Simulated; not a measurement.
The system is CrTe2.

```
Te Cr
1.0
     3.86326    0.00000    0.00000
    -1.93163    3.34568    0.00000
     0.00000    0.00000    6.19955
Te Cr
2 1
Direct
  0.66667 0.33333 0.74788
  0.33333 0.66667 0.25212
  0.00000 0.00000 0.50000
```

The cell is a database's computed one.

Base run:

| Item | Value |
| --- | --- |
| Program | unnamed code |
| Functional | PBEsol |
| Potentials or basis | built-in PAW |
| Cutoff | 420 eV (not typed: the program's choice for these potentials) |
| k mesh | 7 × 7 × 4 |
| Occupations | fermi-dirac, width 0.05 eV |
| Spin | collinear spin, ferromagnetic start |
| Starting moments | [0.0, 0.0, 1.5] μB |
| Fixed moment | 1.5 μB |

Its results: pressure -5.5 GPa; site moments Te -0.21; Cr +2.09 μB; largest force 0.241 eV/Å.

Problem. The run is repeated on the same cell with these changes: fixed moment from 1.5 μB to 4.5 μB; moments at the start from [0.0, 0.0, 1.5] to [0.0, 0.0, 4.5]. What comes out?

Solution. Pressure 0.4 GPa; site moments Te +0.23; Cr +3.22 μB; largest force 0.014 eV/Å.

Caveats: this functional lacks dispersion, which binds the layers, so the pressure and a relaxed spacing across them are unreliable; the total moment is fixed, so each spin has its own Fermi level; a cell with one magnetic atom can't hold antiferromagnetic order, which such compounds often take; the PAW data sets come from PBE, with cores solved anew for the run's functional, which leaves a small shift of forces and pressure; the thresholds are loose for stress.

Timing: of two timed runs behind this (PBEsol single point; inputs of 3 atoms), the shorter took 5.2 s of wall time and the longer 7.6 s, on 2 threads of Arm Neoverse V2. Launch command: `dft run input.yaml --threads 2 --pin off --max-ram 5632MiB --backend cpu --events-out ev --progress --plain --runs-dir out`. The hosts were shared, so the times are rough. The program was a development build.
